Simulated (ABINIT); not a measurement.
# Cr (Im-3m) in ABINIT: settings compared, part 2 of 2

ABINIT 10.8.3 (patched build).

**3. Band structure, LDA, collinear spin, ferromagnetic start**

run.abi

```
ndtset 2

pp_dirpath "./"
pseudos "Cr.hgh"

acell 3*1.0
rprim
    -2.8052033365     2.8052033365     2.8052033365
     2.8052033365    -2.8052033365     2.8052033365
     2.8052033365     2.8052033365    -2.8052033365
ntypat 1
znucl 24
natom 1
typat 1
xred
     0.0000000000     0.0000000000     0.0000000000

ecut 29.0

ixc 7

occopt 3
tsmear 0.05 eV

nsppol 2
spinat
     0.0000000000     0.0000000000     3.0000000000

nstep 100

iomode 3
prtwf 0
prteig 0
prtebands 0
prtden1 1

kptopt1 1
ngkpt1 12 12 12
nshiftk1 1
shiftk1 0.0 0.0 0.0
nband1 8
tolvrs1 1.0e-10

iscf2 -2
getden2 1
nband2 14
nbdbuf2 4
tolwfr2 1.0e-11
kptopt2 -5
ndivsm2 5
prteig2 1
prtvol2 -3
kptbounds2
     0.0000000000     0.0000000000     0.0000000000
     0.5000000000    -0.5000000000     0.5000000000
     0.0000000000     0.0000000000     0.5000000000
     0.0000000000     0.0000000000     0.0000000000
     0.2500000000     0.2500000000     0.2500000000
     0.5000000000    -0.5000000000     0.5000000000
```

Potentials or basis: HGH LDA.

Launch:

```
$ abinit run.abi > log 2>&1
```

Hardware: 1 thread of Arm Neoverse V1, shared host.

The run converged. Its results:

- Free energy: -266.7759 eV
- Band gap on the k mesh: none (metal or under the smearing width)
- Net moment: 4.13 μB per cell
- Site moments: Cr +3.49 μB
- Valence electrons inside the program's atomic spheres: Cr 4.08 (radii [1.0584] Å)

Levels at the corners of the path, in eV from the Fermi level:
Spin up:
```
point  band 1  band 2  band 3  band 4  band 5  band 6  band 7  band 8  band 9  band 10
    Γ   -9.33   -2.79   -2.79   -2.79   -1.13   -1.13   20.65   20.65   20.65    26.38
    H   -5.61   -5.61    0.11    0.11    0.11    7.65    7.65    7.65   15.75    15.75
    N   -5.80   -3.97   -1.02   -0.91   -0.68    0.66    7.08   14.80   16.60    23.11
    Γ   -9.33   -2.79   -2.79   -2.79   -1.13   -1.13   20.65   20.65   20.65    26.38
    P   -3.97   -3.97   -3.97   -0.70   -0.70    7.85    7.85    7.85    8.73    33.38
    H   -5.61   -5.61    0.11    0.11    0.11    7.65    7.65    7.65   15.75    15.75
```
Spin down:
```tsv
point	band 1	band 2	band 3	band 4	band 5
Γ	-7.26	4.81	4.81	4.81	7.02
H	-0.39	-0.39	9.12	9.12	9.12
N	-1.34	1.01	2.69	7.16	7.86
Γ	-7.26	4.81	4.81	4.81	7.02
P	1.02	1.02	1.02	7.91	7.91
H	-0.39	-0.39	9.12	9.12	9.12
```

Caveat: the cutoff is too short for stress, so the log's stress isn't used; HGH potentials are hard and often keep d shells in the core, so these values are rough.

**4. Band structure, LDA-PZ, collinear spin, ferromagnetic start**

run.abi, as its differences from that of step 3:

```diff
@@ -1,6 +1,9 @@
+# Datasets: ground state, then fixed potential
 ndtset 2
 
+# Pseudopotentials
 pp_dirpath "./"
-pseudos "Cr.hgh"
+pseudos "Cr.LDA_PW-JTH.xml"
 
+# Structure
 acell 3*1.0
@@ -14,9 +17,13 @@
 typat 1
-xred
+xcart
      0.0000000000     0.0000000000     0.0000000000
 
-ecut 29.0
+# Plane-wave basis
+ecut 23.0
+pawecutdg 45.0
 
-ixc 7
+# Exchange and correlation
+ixc -1009
 
+# Bands and occupations
 occopt 3
@@ -24,2 +31,3 @@
 
+# Spin
 nsppol 2
@@ -28,4 +36,6 @@
 
+# SCF cycle
 nstep 100
 
+# Output
 iomode 3
@@ -36,2 +46,3 @@
 
+# Dataset 1
 kptopt1 1
@@ -40,8 +51,9 @@
 shiftk1 0.0 0.0 0.0
-nband1 8
-tolvrs1 1.0e-10
+nband1 12
+tolvrs1 1.0e-9
 
+# Dataset 2: bands along G-H-N-G-P-H
 iscf2 -2
 getden2 1
-nband2 14
+nband2 18
 nbdbuf2 4
@@ -49,3 +61,3 @@
 kptopt2 -5
-ndivsm2 5
+ndivsm2 6
 prteig2 1
```

Potentials or basis: JTH PAW LDA v2.0.

Launch:

```
$ abinit run.abi > log 2>&1
```

run.abo:

```text
.Version 10.8.3 of ABINIT
 DATASET    1 : space group Im -3 m (#229); Bravais cI (body-center cubic)
================================================================================
 Values of the parameters that define the memory need for DATASET  1.
     intxc =       0    ionmov =       0      iscf =      17    lmnmax =      18
     lnmax =       6     mgfft =      24  mpssoang =       3    mqgrid =    3001
     natom =       1  nloc_mem =       2    nspden =       2   nspinor =       1
    nsppol =       2      nsym =      48    n1xccc =       1    ntypat =       1
    occopt =       3   xclevel =       1
       mpw =         475          nfft =       13824          nkpt =          72
 PAW method is used; the additional fine FFT grid is defined by:
   mgfftf=        30    nfftf =     27000
================================================================================
================================================================================

 DATASET    2 : space group Im -3 m (#229); Bravais cI (body-center cubic)
[... 1137 lines left out ...]
 kpt#  34, nband= 18, wtk=  1.00000, kpt=  0.4643 -0.3929  0.4643 (reduced coord)
  -2.28137   -1.25014   -1.25014   -1.24848    0.19940    0.19940    0.38268    0.40102
   0.40102    0.67158    0.67158    0.68296    0.92871    0.92871    1.04647    1.55392
   1.77293    1.87914
 kpt#  35, nband= 18, wtk=  1.00000, kpt=  0.5000 -0.5000  0.5000 (reduced coord)
  -2.28112   -1.25000   -1.25000   -1.25000    0.19385    0.19385    0.40493    0.40493
   0.40493    0.68099    0.68099    0.68099    0.90602    0.90602    1.01257    1.57657
   1.93931    1.93943

== END DATASET(S) ==============================================================
================================================================================

 -outvars: echo values of variables after computation  --------
            acell      1.0000000000E+00  1.0000000000E+00  1.0000000000E+00 Bohr
           etotal1    -8.7509089529E+01
            fcart1    -0.0000000000E+00 -0.0000000000E+00 -0.0000000000E+00
            rprim     -2.8052033365E+00  2.8052033365E+00  2.8052033365E+00
                       2.8052033365E+00 -2.8052033365E+00  2.8052033365E+00
                       2.8052033365E+00  2.8052033365E+00 -2.8052033365E+00
           strten1     1.2245081542E-03  1.2245081542E-03  1.2245081542E-03
                       0.0000000000E+00  0.0000000000E+00  0.0000000000E+00
 Calculation completed.
```

Results:

| Quantity | Value |
| --- | --- |
| Free energy | -2381.2436 eV |
| Pressure | -36.0 GPa |
| Band gap on the k mesh | none (metal or under the smearing width) |
| Net moment | 0.00 μB per cell |
| Valence electrons inside the program's atomic spheres | Cr 12.08 (radii [1.1156] Å) |

Levels at the corners of the path, in eV from the Fermi level:
Spin up:
```csv
point,band 4,band 5,band 6,band 7,band 8,band 9,band 10,band 11
Γ,-42.48,-7.46,-0.74,-0.74,-0.74,0.95,0.95,21.57
H,-42.92,-3.63,-3.63,2.11,2.11,2.11,9.63,9.63
N,-42.48,-3.86,-2.04,0.94,1.01,1.22,2.44,8.39
Γ,-42.48,-7.46,-0.74,-0.74,-0.74,0.95,0.95,21.57
P,-42.79,-1.98,-1.98,-1.98,1.26,1.26,9.26,9.26
H,-42.92,-3.63,-3.63,2.11,2.11,2.11,9.63,9.63
```
Spin down:
```
point  band 5  band 6  band 7  band 8  band 9  band 10
    Γ   -7.46   -0.74   -0.74   -0.74    0.95     0.95
    H   -3.63   -3.63    2.11    2.11    2.11     9.63
    N   -3.86   -2.04    0.94    1.01    1.22     2.44
    Γ   -7.46   -0.74   -0.74   -0.74    0.95     0.95
    P   -1.98   -1.98   -1.98    1.26    1.26     9.26
    H   -3.63   -3.63    2.11    2.11    2.11     9.63
```

Caveat: the starting moments collapsed, and a magnetic state may lie lower; the pressure on the cell as given is tens of GPa.
